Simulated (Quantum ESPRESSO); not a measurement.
Crystal: NbTe2.

```
Nb Te
1.0
     3.66780    0.04331   -0.31926
    -1.79639    3.46437    0.34305
    -0.61340    0.40695    6.66373
Nb Te
1 2
Direct
  0.00227 0.99977 0.00021
  0.66248 0.33079 0.74566
  0.33526 0.66943 0.25414
```

The cell is a database's computed one.

```yaml
Program: Quantum ESPRESSO 7.5
Task: relaxation of the atoms
Functional: BLYP
Dispersion: D3(BJ)
Potentials_or_basis: GBRV 1.5 LDA
Cutoff: 707 eV
Density_cutoff: 5633 eV
k_mesh: 4 × 4 × 2
Occupations: cold, width 0.2 eV
Spin: no spin polarisation
```

At the start: volume 28.08 Å³/atom.

Q: Where does the relaxation end?

A: Over 39 steps the energy falls by 452.2 meV/atom; space group P-1 (No. 2, to 0.05 Å).

Step by step:
| step | energy change (eV) | largest force (eV/Å) |
| --- | --- | --- |
| 1 | 0.0000 | 4.7832 |
| 2 | -0.3465 | 3.6939 |
| 3 | -0.7739 | 2.2209 |
| 4 | -1.0420 | 1.2373 |
| 5 | -1.1369 | 1.4421 |
| 6 | -1.1943 | 1.5243 |
| 7 | -1.2728 | 1.1116 |
| 8 | -1.3046 | 0.5722 |
| 9 | -1.3086 | 0.7401 |
| 10 | -1.3140 | 0.6927 |
| 11 | -1.3219 | 0.6153 |
| 12 | -1.3310 | 0.5128 |
| 13 | -1.3397 | 0.3946 |
| 14 | -1.3468 | 0.2753 |
| 15 | -1.3517 | 0.1801 |
| 16 | -1.3537 | 0.1771 |
| 17 | -1.3538 | 0.2138 |
| 18 | -1.3542 | 0.1839 |
| 19 | -1.3544 | 0.1754 |
| 20 | -1.3546 | 0.1635 |
| 21 | -1.3550 | 0.1483 |
| 22 | -1.3553 | 0.1304 |
| 23 | -1.3557 | 0.1102 |
| 24 | -1.3560 | 0.0866 |
| 25 | -1.3563 | 0.0609 |
| 26 | -1.3565 | 0.0395 |
| 27 | -1.3566 | 0.0371 |
| 28 | -1.3566 | 0.0464 |
| 29 | -1.3566 | 0.0398 |
| 30 | -1.3566 | 0.0387 |
| 31 | -1.3566 | 0.0371 |
| 32 | -1.3566 | 0.0351 |
| 33 | -1.3566 | 0.0327 |
| 34 | -1.3566 | 0.0300 |
| 35 | -1.3567 | 0.0267 |
| 36 | -1.3567 | 0.0227 |
| 37 | -1.3567 | 0.0184 |
| 38 | -1.3567 | 0.0139 |
| 39 | -1.3567 | 0.0104 |

Final structure:
```yaml
crystal:
  lattice:
    - [3.66780, 0.04331, -0.31926]
    - [-1.79639, 3.46437, 0.34305]
    - [-0.61340, 0.40695, 6.66373]
  atoms:
    - { symbol: Nb, position: [0.00015, 0.00005, 0.00000] }
    - { symbol: Te, position: [0.62108, 0.40877, 0.73950] }
    - { symbol: Te, position: [0.37877, 0.59118, 0.26050] }
```

Caveat: the k mesh is coarse (spacing up to 0.48 Å⁻¹), so the values aren't converged; the potentials were made for another functional, which shifts forces and pressure; pairwise dispersion overbinds metals, which lowers pressure and volume.

Time and hardware: the BLYP+D3(BJ) relaxation behind this (3 atoms in its input) took 8.2 min of wall time on one thread of Intel Xeon Platinum 8488C (Sapphire Rapids). Command: `OMP_NUM_THREADS=1 pw.x -in pw.in > pw.out`. The host was shared with other jobs, which can slow a run.
